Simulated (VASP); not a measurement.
Write the native input for VASP 6.6.1 that does the following.

```yaml
Task: relaxation of shape and atoms at fixed volume
Functional: PBEsol
Dispersion: D3(BJ)
Potentials_or_basis: VASP PAW PBE potentials, release 64 (Te, Pd)
Cutoff: 520 eV
k_mesh: 6 × 6 × 4
Occupations: gaussian, width 0.02 eV
Spin: no spin polarisation
Further_INCAR_settings: ALGO = Normal; EDIFF = 1e-07; IBRION = 2; EDIFFG = -0.002; NSW = 80; ISIF = 4
```

The structure of Te2Pd lies in POSCAR:

```
Te2Pd                                   
1.0
    4.0679276420     -0.0000000000      0.0000000000
   -2.0339638210      3.5229286764     -0.0000000000
    0.0000000000     -0.0000000000      5.0613591064
  Te              Pd            
     2     1
Direct
     0.3333333300000021    0.6666666699999979    0.2733131928299180
     0.6666666699999979    0.3333333300000021    0.7266868071700820
     0.0000000000000000    0.0000000000000000    0.0000000000000000
```

The cell isn't the ideal one: a relaxed cell with its volume scaled by 1.06.

These files were run (other wordings do the same):

INCAR

```
ALGO = Normal
EDIFF = 1E-7
EDIFFG = -0.002
ENCUT = 520
GGA = PS
IBRION = 2
ISIF = 4
ISMEAR = 0
IVDW = 12
LASPH = T
LCHARG = F
LREAL = F
LWAVE = F
NELM = 100
NSW = 80
PREC = Accurate
SIGMA = 0.02
```

KPOINTS

```
k-points
0
Gamma
  6 6 4
```

Potentials or basis: VASP PAW PBE potentials, release 64 (Te, Pd).

The run is started by

```console
$ cat potpaw_PBE.64/Te/POTCAR potpaw_PBE.64/Pd/POTCAR > POTCAR
$ mpirun -np 1 vasp_std > vasp.out
```

Results of the run:

```yaml
Energy_gained_by_relaxing: 7.0 meV/atom
Ionic_steps: 11
Pressure_after_relaxing: -3.9 GPa
Band_gap_on_the_k_mesh: none (metal or under the smearing width)
Dispersion_energy_per_atom: -0.502 eV
```

Caveat: the PAW data sets were made with another functional, which shifts forces and pressure a little; pairwise dispersion overbinds metals, which lowers pressure and volume.

Run time: 66 s on 1 thread of Intel(R) Xeon(R) 6975P-C (Granite Rapids) (shared host), peak memory 0.2 GiB.
